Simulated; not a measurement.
**Al4ZnS7: Zn-67 NMR of the central transition**

Cell: a computed structure from the Materials Project (it need not be an observed phase).

```cif
data_Al4ZnS7
_symmetry_space_group_name_H-M 'Pmn2_1'
_symmetry_Int_Tables_number 31
_cell_length_a 15.2371
_cell_length_b 6.5432
_cell_length_c 6.1702
_cell_angle_alpha 90.000
_cell_angle_beta 90.000
_cell_angle_gamma 90.000
loop_
_atom_site_label
_atom_site_type_symbol
_atom_site_symmetry_multiplicity
_atom_site_Wyckoff_symbol
_atom_site_fract_x
_atom_site_fract_y
_atom_site_fract_z
Al1 Al 4 b 0.1254 0.1527 0.5771
Al5 Al 4 b 0.2446 0.6739 0.5763
Zn Zn 2 a 0.5000 0.7463 0.6111
S11 S 4 b 0.3710 0.8161 0.4461
S15 S 4 b 0.1268 0.8345 0.4625
S19 S 4 b 0.2428 0.3414 0.4503
S23 S 2 a 0.5000 0.6786 0.9711
```

One atom of each set is listed.

Computed with an electronic-structure code: DFT, PBE, plane waves and PAW, scalar-relativistic, 420 eV cutoff, Γ-centred 2×5×5 k-points, Fermi–Dirac smearing 0.02 eV.

Zn-67 has I = 5/2 and Q = 122.0 mb (Pyykkö 2018); at 14.1 T its Larmor frequency is ν₀ = 37.6 MHz. Only the quadrupole interaction is simulated: positions count from each site's isotropic chemical shift, and shift anisotropy, dipolar and J coupling are left out.

Task: What does the Zn-67 spectrum (static powder) show for each site?

Result: 

| site | first shell | C_Q (MHz) | η | P_Q (MHz) | δ_QIS (ppm) | breadth (kHz) |
| --- | --- | --- | --- | --- | --- | --- |
| Zn | 3 S at 2.26–2.27 Å | 39.6 | 0.05 | 39.6 | -6641 | 1363 |

δ_QIS = −(ν_Q²/30ν₀²)[I(I+1) − 3/4](1 + η²/3) × 10⁶ ppm with ν_Q = 3|C_Q|/[2I(2I−1)]; it falls as 1/B₀² in ppm, and the breadth as 1/B₀ in kHz.

At Zn V_zz stands upright on the plane through its three neighbours (within 4°).

With ν_Q/ν₀ up to 0.16, terms beyond second order are no longer negligible.

Hardware: 1 thread of Arm Neoverse V1 (aarch64; 8 cores open to the job, memory cap 2.5 GiB, no GPU), a shared host with a load of 0.6 a core. Wall time 3.1 min, CPU time 3.1 min, peak memory 1.1 GiB.
